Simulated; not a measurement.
# CuAu (R-3m): a series of runs, part 2 of 2

Earlier steps stand in the parts before.

## (3) Single point, LDA, 14.43 Å³/atom (volume scaled by 0.94)

Input file input.yaml:

```yaml
crystal:
  lattice:
    - [1.4135984423, 0.8161414412, 4.1692857537]
    - [-1.4135984423, 0.8161414412, 4.1692857537]
    - [0.0, -1.6322828824, 4.1692857537]
  atoms:
    - { symbol: Au, position: [0.0, 0.0, 0.0] }
    - { symbol: Cu, position: [0.5, 0.5, 0.5] }
kpoints:
  mp_grid: { grid: [11, 11, 11] }
scf:
  occupations: { method: fermi_dirac, width: 0.05 }
hamiltonian:
  xc: lda
  pseudopotentials: { kind: all_electron, lapw: { basis_error: 0.001 } }
output:
  forces: true
  stress: true
  eigenvalues: true
```

Potentials or basis: all-electron LAPW, scalar-relativistic.

Started as:

```sh
dft run input.yaml --threads 1 --pin off --max-ram 3072MiB --backend cpu --events-out ev --progress --plain --runs-dir out
```

The program printed:

```text
Warning: RAYON_NUM_THREADS=1 ignored (pool sized by the plan → 1); use --threads N
LAPW: plane waves up to 8.675 Å⁻¹, error target 1.0e-3 eV per atom; small_component_spin mean_spin; Cu in spheres of 1.293 Å, 19 of its electrons in bands, Dirac shells []; Au in spheres of 1.354 Å, 43 of its electrons in bands, Dirac shells [] (how accurate: hamiltonian.pseudopotentials.lapw.basis_error, Limitations)
Engine: dft, x86_64-unknown-linux-gnu
Pseudopotentials: kind: all_electron
Pseudopotential: Au, LAPW, valence charge 43, lapw/all_electron/scalar/gaussian/Au, Koelling and Harmon's equation, gaussian nucleus
Pseudopotential: Cu, LAPW, valence charge 19, lapw/all_electron/scalar/gaussian/Cu, Koelling and Harmon's equation, gaussian nucleus
Functional definition: SPW92
  exchange = slater_x
  correlation = pw_c
Crystal: 2 atoms, lattice volume = 28.861 Å³
Basis set: ecut = 286.70532587777535 eV, 299 PW (Γ), FFT grids on a1−a3, a2−a3, a3, exchange–correlation at level 2
Bands: 38, of which v1, the nominal top of the filled ones, is band 31 counted from 1 (30 counted from 0)
Symmetry: 12 space group operations
Space group: R-3m (ITA 166), of the structure as read, at distance tolerance 3.1e-5 Å
k-points: 146 of 1331
Non-local potential: Au, projectors of the file, none
Non-local potential: Cu, projectors of the file, none
Initial density: superposition of atomic densities (chi_scale 0.1, normalization cell, long waves kept (reshape's long-wave potential 0.00 eV rms))
Initial wavefunctions: plane waves of lowest kinetic energy (no species holds an atomic orbital)
Functional: x = slater, c = lda
iter 1 solved again at ethr=3.95e-4 eV; its pass at ethr=1.00e-1 eV (dr2=2.45e-1 eV) is discarded
SCF iter   1: F=—  HF=-561906.658927 eV  |F-HF|=—  |Δ(HF+E_count)|=         —  Δρ=3.81e-2  dr2=2.46e-1  ethr=3.95e-4  ⟨swp⟩=2.6  Hψ=35440  notcnv=0
preconditioner: auto → LDOS  [metal: Δε(μ)=0.031 eV  Ē_g=13.442 eV  σ=0.050 eV  W_gap=0.15  n_scr=16 (ndim 8)  ℏωp=32.4 eV  f_vac=0.011  D(μ)=0.68/eV (n_scr^D=2)  β→1.0]
SCF iter   2: F=—  HF=-561909.430764 eV  |F-HF|=—  |Δ(HF+E_count)|=    2.77e0  Δρ=2.27e-2  dr2=1.62e-1  ethr=3.95e-4  ⟨swp⟩=3.0  Hψ=19243  notcnv=0  recentre
preconditioner: auto → Kerker (q_TF=auto, 3.099 Å⁻¹)  [metal: Δε(μ)=0.037 eV  Ē_g=15.846 eV  σ=0.050 eV  W_gap=0.18  n_scr=16 (ndim 8)  ℏωp=32.4 eV  f_vac=0.008  D(μ)=0.59/eV (n_scr^D=2)  β→0.5]
SCF iter   3: F=—  HF=-561905.571208 eV  |F-HF|=—  |Δ(HF+E_count)|=    3.86e0  Δρ=1.14e-2  dr2=2.50e-2  ethr=2.61e-4  ⟨swp⟩=3.0  Hψ=18204  notcnv=0
SCF iter   4: F=—  HF=-561905.562370 eV  |F-HF|=—  |Δ(HF+E_count)|=         —  Δρ=6.67e-3  dr2=1.59e-2  ethr=4.04e-5  ⟨swp⟩=2.0  Hψ=15953  notcnv=0
the basis was enlarged: its passes take 55.3 KiB over the memory plan, 1 of 1 planned eigensolver slots
SCF iter   5: F=—  HF=-561905.557536 eV  |F-HF|=—  |Δ(HF+E_count)|=   4.83e-3  Δρ=4.08e-3  dr2=4.51e-3  ethr=2.56e-5  ⟨swp⟩=2.0  Hψ=15827  notcnv=0
SCF iter   6: F=—  HF=-561905.557197 eV  |F-HF|=—  |Δ(HF+E_count)|=   3.39e-4  Δρ=1.57e-3  dr2=9.20e-4  ethr=7.28e-6  ⟨swp⟩=2.0  Hψ=15947  notcnv=0
iter 7 solved again at ethr=1.39e-7 eV; its pass at ethr=1.48e-6 eV (dr2=8.61e-5 eV) is discarded
SCF iter   7: F=—  HF=-561905.557121 eV  |F-HF|=—  |Δ(HF+E_count)|=   7.58e-5  Δρ=6.15e-4  dr2=8.60e-5  ethr=1.39e-7  ⟨swp⟩=2.0  Hψ=27234  notcnv=0
SCF iter   8: F=—  HF=-561905.556938 eV  |F-HF|=—  |Δ(HF+E_count)|=   1.83e-4  Δρ=2.75e-4  dr2=1.24e-5  ethr=1.39e-7  ⟨swp⟩=2.0  Hψ=15953  notcnv=0
SCF iter   9: F=—  HF=-561905.556931 eV  |F-HF|=—  |Δ(HF+E_count)|=   6.55e-6  Δρ=4.76e-5  dr2=6.14e-7  ethr=2.00e-8  ⟨swp⟩=2.0  Hψ=15953  notcnv=0
SCF iter  10: F=—  HF=-561905.556931 eV  |F-HF|=—  |Δ(HF+E_count)|=   1.90e-7  Δρ=1.25e-5  dr2=6.60e-8  ethr=9.90e-10  ⟨swp⟩=2.0  Hψ=15953  notcnv=0
SCF iter  11: F=-561905.556931 eV  HF=-561905.556931 eV  |F-HF|=1.05e-9  |Δ(HF+E_count)|=   6.11e-8  Δρ=3.13e-6  dr2=2.55e-9  ethr=1.06e-10  ⟨swp⟩=2.0  Hψ=15953  notcnv=0
SCF 1 converged in 11 iterations: F = -561905.556931 eV  dr2 = 2.55e-9
SCF converged after 11 iterations
Free energy (F): -561905.556931 eV
Harris-Foulkes:  -561905.556931 eV  (|F-HF|=1.05e-9)
Internal energy: -561905.549098 eV  (E = F + TS)
E sigma→0 (E₀):  -561905.553015 eV
Entropy (-TS):   -0.007833 eV (-3.916 meV/atom)
Fermi energy:    21.522082 eV
--- Per-component energies (eV) ---
  E_band       = -4284.204686
  E_kinetic    = 634749.674350
  E_xc         = -11398.482574
  E_electrostatic = -1185256.740874  (all electrons and nuclei)
  E_smearing   = -0.007833  (= −TS)
  E_closure    = 0.000000  (closes the sum)
  E_atoms      = -561896.397049  (free atoms, spherical and without spin; not in F)
  Σ components = -561905.556931   (vs F -561905.556931, Δ=0.00e0)
  Basis errors (estimates in eV, not in F): energy 2.5e-4 per atom: plane waves 2.2e-4 (1.2e-4 summed), levels above the bands 1.3e-131, relativity 6.8e-9, radial functions 3.1e-5, core shells 1.1e-7; eigenvalues (radial functions only) 2.9e-6; not estimated: angular momenta, meshes, grids; target (lapw.basis_error) 1.0e-3; muffin-tin radii Cu 1.293 Å, Au 1.354 Å
--- Forces (eV/Å), atoms counted from 1 ---
  atom   1  Au    -0.00000000     0.00000000     0.00000000
  atom   2  Cu     0.00000000    -0.00000000    -0.00000000
  max |Σ_I F_I| component: 5.96e-32 eV/Å
--- Stress (GPa, compression-positive) ---
       -4.981406       0.000000       0.000000
       -0.000000      -4.981406      -0.000000
        0.000000      -0.000000      -3.333000
  P = ⅓ Tr σ = -4.4319 GPa (-44.319 kbar)
--- Band table (eV; the first three rows and the last of 146) ---
  k-point 0: bands = ["-301.4359", "-301.4227", "-301.4227", "-301.3945", "-301.3945", "-90.0666", "-84.5580", "-57.6704", "-57.6619", "-57.6619", "-57.6446", "-57.6446", "-57.6278", "-57.6267", "-47.9148", "-47.8789", "-47.8789", "-35.9016", "-35.7582", "-35.7582", "11.4279", "14.5960", "16.4260", "16.4260", "17.5160", "17.5160", "18.5829", "19.1667", "19.1667", "19.8794", "19.8794", "21.1985", "26.4148", "36.0338", "37.8541", "37.8541", "39.1563", "42.0451"]
  k-point 1: bands = ["-301.4359", "-301.4227", "-301.4227", "-301.3945", "-301.3945", "-90.0665", "-84.5572", "-57.6704", "-57.6619", "-57.6619", "-57.6446", "-57.6446", "-57.6279", "-57.6266", "-47.9146", "-47.8809", "-47.8795", "-35.8997", "-35.7754", "-35.7625", "11.6971", "14.7543", "16.3173", "16.5972", "17.3009", "17.5296", "18.6175", "19.1138", "19.1977", "19.3282", "19.8274", "22.0768", "26.5237", "35.8177", "36.6956", "37.4831", "38.7692", "40.5280"]
  k-point 2: bands = ["-301.4359", "-301.4227", "-301.4227", "-301.3945", "-301.3945", "-90.0660", "-84.5548", "-57.6703", "-57.6620", "-57.6619", "-57.6446", "-57.6445", "-57.6281", "-57.6265", "-47.9139", "-47.8862", "-47.8808", "-35.8945", "-35.8214", "-35.7741", "12.4577", "15.1428", "16.1248", "16.7561", "17.0646", "17.5802", "18.6228", "18.8032", "19.0567", "19.2868", "19.6908", "23.4008", "27.0015", "32.8347", "36.6222", "36.6689", "37.8652", "38.8578"]
  k-point 145: bands = ["-301.4359", "-301.4227", "-301.4227", "-301.3945", "-301.3945", "-90.0665", "-84.5572", "-57.6704", "-57.6619", "-57.6619", "-57.6446", "-57.6446", "-57.6279", "-57.6266", "-47.9142", "-47.8809", "-47.8794", "-35.9013", "-35.7754", "-35.7626", "12.9907", "14.9999", "16.4397", "16.5153", "16.7756", "17.8535", "18.0749", "18.7658", "18.8329", "18.8427", "19.2518", "19.4035", "34.3701", "35.7278", "36.6490", "37.8997", "37.9608", "40.4351"]
```

Run time: 79 s. Hardware: 1 thread of Intel Xeon at 2.70GHz, shared host; peak memory 0.68 GiB.

Results:

```yaml
Free_energy: -561905.5569 eV
Pressure: -4.4 GPa
Band_gap_on_the_k_mesh: none (metal or under the smearing width)
```

## (4) Single point, LDA, 14.74 Å³/atom (volume scaled by 0.96)

input.yaml: that of step 3 with these lines changed.

```diff
@@ -2,5 +2,5 @@
   lattice:
-    - [1.4135984423, 0.8161414412, 4.1692857537]
-    - [-1.4135984423, 0.8161414412, 4.1692857537]
-    - [0.0, -1.6322828824, 4.1692857537]
+    - [1.4235536889, 0.8218891055, 4.1986478884]
+    - [-1.4235536889, 0.8218891055, 4.1986478884]
+    - [0.0, -1.643778211, 4.1986478884]
   atoms:
```

Started as:

```sh
dft run input.yaml --threads 1 --pin off --max-ram 3072MiB --backend cpu --events-out ev --progress --plain --runs-dir out
```

It took 80 s on 1 thread of Intel Xeon at 2.70GHz, shared host; peak memory 0.68 GiB.

It converged, with:

| Property | Result |
| --- | --- |
| Free energy | -561905.5337 eV |
| Pressure | -7.6 GPa |
| Band gap on the k mesh | none (metal or under the smearing width) |

## (5) Single point, LDA, 15.04 Å³/atom (volume scaled by 0.98)

input.yaml: that of step 4 with these lines changed.

```diff
@@ -2,5 +2,5 @@
   lattice:
-    - [1.4235536889, 0.8218891055, 4.1986478884]
-    - [-1.4235536889, 0.8218891055, 4.1986478884]
-    - [0.0, -1.643778211, 4.1986478884]
+    - [1.4333716108, 0.8275574853, 4.2276049958]
+    - [-1.4333716108, 0.8275574853, 4.2276049958]
+    - [0.0, -1.6551149707, 4.2276049958]
   atoms:
```

Started as:

```sh
dft run input.yaml --threads 1 --pin off --max-ram 3072MiB --backend cpu --events-out ev --progress --plain --runs-dir out
```

It took 57 s on 1 thread of Intel Xeon at 2.70GHz, shared host; peak memory 0.68 GiB.

The run converged. Its results:

| Property | Result |
| --- | --- |
| Free energy | -561905.4990 eV |
| Pressure | -10.4 GPa |
| Band gap on the k mesh | none (metal or under the smearing width) |

## (6) Single point, LDA, 15.35 Å³/atom

input.yaml: that of step 5 with these lines changed.

```diff
@@ -2,5 +2,5 @@
   lattice:
-    - [1.4333716108, 0.8275574853, 4.2276049958]
-    - [-1.4333716108, 0.8275574853, 4.2276049958]
-    - [0.0, -1.6551149707, 4.2276049958]
+    - [1.4430568479, 0.8331492596, 4.2561707609]
+    - [-1.4430568479, 0.8331492596, 4.2561707609]
+    - [0.0, -1.6662985192, 4.2561707609]
   atoms:
```

Potentials or basis: all-electron LAPW, scalar-relativistic.

Started as:

```sh
dft run input.yaml --threads 1 --pin off --max-ram 3072MiB --backend cpu --events-out ev --progress --plain --runs-dir out
```

It took 61 s on 1 thread of Intel Xeon at 2.70GHz, shared host; peak memory 0.68 GiB.

The run converged. Its results:

| Quantity | Value |
| --- | --- |
| Free energy | -561905.4544 eV |
| Pressure | -12.8 GPa |
| Band gap on the k mesh | none (metal or under the smearing width) |

## (7) Single point, LDA, 15.66 Å³/atom (volume scaled by 1.02)

input.yaml: that of step 6 with these lines changed.

```diff
@@ -2,5 +2,5 @@
   lattice:
-    - [1.4430568479, 0.8331492596, 4.2561707609]
-    - [-1.4430568479, 0.8331492596, 4.2561707609]
-    - [0.0, -1.6662985192, 4.2561707609]
+    - [1.4526137943, 0.8386669652, 4.2843581437]
+    - [-1.4526137943, 0.8386669652, 4.2843581437]
+    - [0.0, -1.6773339303, 4.2843581437]
   atoms:
```

Started as:

```sh
dft run input.yaml --threads 1 --pin off --max-ram 3072MiB --backend cpu --events-out ev --progress --plain --runs-dir out
```

It took 60 s on 1 thread of Intel Xeon at 2.70GHz, shared host; peak memory 0.67 GiB.

It converged, with:

| Quantity | Value |
| --- | --- |
| Free energy | -561905.4013 eV |
| Pressure | -14.9 GPa |
| Band gap on the k mesh | none (metal or under the smearing width) |

## (8) Single point, LDA, 15.97 Å³/atom (volume scaled by 1.04)

input.yaml: that of step 7 with these lines changed.

```diff
@@ -2,5 +2,5 @@
   lattice:
-    - [1.4526137943, 0.8386669652, 4.2843581437]
-    - [-1.4526137943, 0.8386669652, 4.2843581437]
-    - [0.0, -1.6773339303, 4.2843581437]
+    - [1.4620466157, 0.8441130071, 4.3121794307]
+    - [-1.4620466157, 0.8441130071, 4.3121794307]
+    - [0.0, -1.6882260143, 4.3121794307]
   atoms:
```

Started as:

```sh
dft run input.yaml --threads 1 --pin off --max-ram 3072MiB --backend cpu --events-out ev --progress --plain --runs-dir out
```

Run time: 61 s. Hardware: 1 thread of Intel Xeon at 2.70GHz, shared host; peak memory 0.67 GiB.

The run converged. Its results:

| Item | Value |
| --- | --- |
| Free energy | -561905.3408 eV |
| Pressure | -16.6 GPa |
| Band gap on the k mesh | none (metal or under the smearing width) |

## (9) Single point, LDA, 16.27 Å³/atom (volume scaled by 1.06)

input.yaml: that of step 8 with these lines changed.

```diff
@@ -2,5 +2,5 @@
   lattice:
-    - [1.4620466157, 0.8441130071, 4.3121794307]
-    - [-1.4620466157, 0.8441130071, 4.3121794307]
-    - [0.0, -1.6882260143, 4.3121794307]
+    - [1.4713592656, 0.8494896681, 4.3396462822]
+    - [-1.4713592656, 0.8494896681, 4.3396462822]
+    - [0.0, -1.6989793362, 4.3396462822]
   atoms:
```

Potentials or basis: all-electron LAPW, scalar-relativistic.

Started as:

```sh
dft run input.yaml --threads 1 --pin off --max-ram 3072MiB --backend cpu --events-out ev --progress --plain --runs-dir out
```

Wall time 61 s (1 thread of Intel Xeon at 2.70GHz, shared host); peak memory 0.67 GiB.

It converged, with:

- Free energy: -561905.2740 eV
- Pressure: -18.2 GPa
- Band gap on the k mesh: none (metal or under the smearing width)

## (10) Equation of state, LDA

Potentials or basis: all-electron LAPW, scalar-relativistic.

This step only gathers the single runs of the series.

What came out:

```
Equilibrium volume                        : 14.07 Å³/atom (rough: see the caveat)
Bulk modulus at fixed shape and positions : 186 GPa (rough)
```

Energy against volume, from the lowest point:
| volume (Å³/atom) | energy (meV/atom) |
| --- | --- |
| 14.430 | 0.00 |
| 14.737 | 11.63 |
| 15.044 | 28.97 |
| 15.351 | 51.25 |
| 15.658 | 77.81 |
| 15.965 | 108.05 |
| 16.272 | 141.46 |

Caveat: the minimum lies near or beyond the end of the volumes run; the cell was scaled at fixed shape and fractional positions, which overstates the stiffness of a crystal with free parameters, most of all of layers and chains.
